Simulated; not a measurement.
## Choice of functional: YRh

```
CELL_PARAMETERS angstrom
3.40700 0.00000 0.00000
0.00000 3.40700 0.00000
0.00000 0.00000 3.40700
ATOMIC_POSITIONS crystal
Y 0.50000 0.50000 0.50000
Rh 0.00000 0.00000 0.00000
```

Atom numbers follow the list: Y1, Rh2.

The cell is COD entry 2310893, as deposited and not checked against the literature; nothing was relaxed.

One fixed cell is solved with several functionals by all-electron LAPW, scalar-relativistically. A positive pressure means that the functional wants a larger cell.

Sampling and basis: a Γ-centred 11×11×11 k mesh, Fermi–Dirac smearing of 0.08 eV, basis error target 0.25 meV/atom, no spin polarisation.

```csv
setting,P (GPa),"lowest level at Γ above −25 eV, from the valence-band top or, without a gap, the Fermi level (eV)"
PBE,2.67,-21.97
LDA,-5.90,-21.84
PBEsol,-2.45,-21.85
r²SCAN,0.95,-22.92
```

Run times: 4 timed runs behind this (inputs of 2 atoms) needed 22 to 27 s of wall time each, on one thread (processor not recorded). The program was a development build.
